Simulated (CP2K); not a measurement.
SnS2 (Berndtite-2T) under changes of volume

One of the cells (22.432 Å³/atom); the others are scaled copies at fixed shape and fractional positions:

```xyz
3
Lattice="3.6390 0.0000 0.0000 -1.8195 3.1515 0.0000 0.0000 0.0000 5.8680" Properties=species:S:1:pos:R:3 pbc="T T T"
Sn    0.0000    0.0000    0.0000
S     1.8195    1.0505    4.4010
S     0.0000    2.1010    1.4670
```

```yaml
Program: CP2K 2026.2
Functional: PBE
Potentials_or_basis: POTENTIAL_UZH Sn GTH-PBE-q4, S GTH-PBE-q6; TZVP-MOLOPT-PBE-GTH basis
Density_cutoff: 8163 eV
k_mesh: 8 × 8 × 5
Occupations: fermi-dirac, width 0.05 eV
Spin: no spin polarisation
```

```csv
volume (Å³/atom),energy over the lowest point (meV/atom),pressure (GPa),gap on the mesh (eV),largest force (eV/Å)
21.086,102.52,12.5,1.50,1.214
21.535,?,?,?,?
21.983,46.26,7.8,1.42,0.736
22.432,27.27,5.8,1.38,0.523
22.880,13.58,4.0,1.34,0.327
23.329,4.65,2.4,1.30,0.145
23.778,0.00,0.9,1.26,0.023
```

**Question.** What does the run at 21.535 Å³/atom give?

**Answer.** Energy over the lowest point 71.12 meV/atom; pressure 10.0 GPa; gap on the mesh 1.46 eV; largest force 0.966 eV/Å.

Worked out: A Birch-Murnaghan fit of order 3 (a polynomial in V^(-2/3)) to the other rows has its minimum at 24.10 Å³/atom, just outside them, with B0 = V·E''(V) = 69 GPa and B' = 4.6 at fixed shape and positions, which overstates the stiffness. It gives 71.09 meV/atom at 21.535 Å³/atom, against the run's 71.12, and -dE/dV = 10.0 GPa, against 10.0. A straight line through the other rows of the gap, of slope -2 eV per unit of ln V, gives 1.46 eV, against the run's 1.46.

Energies are extrapolated to zero smearing.

Caveats: spin-orbit coupling is left out, which moves the levels of the heavy elements; an odd mesh through Γ misses points on the zone boundary, where band edges often lie; this functional lacks dispersion, which binds the layers, so the pressure and a relaxed spacing across them are unreliable; the basis of atomic orbitals isn't converged, which shifts pressures, moduli and gaps; forces of over 1 eV/Å show positions far from the minimum, so gaps and moduli don't describe the material at rest (some runs).

Run times: 7 timed runs behind this (PBE single point; inputs of 3 atoms) took 13 to 16 s of wall time each (median 14 s), on one thread of Arm Neoverse V2. Launch command: `OMP_NUM_THREADS=1 cp2k.psmp -i sns2_eos.inp -o sns2_eos.out`. The hosts were shared, so the times are rough.
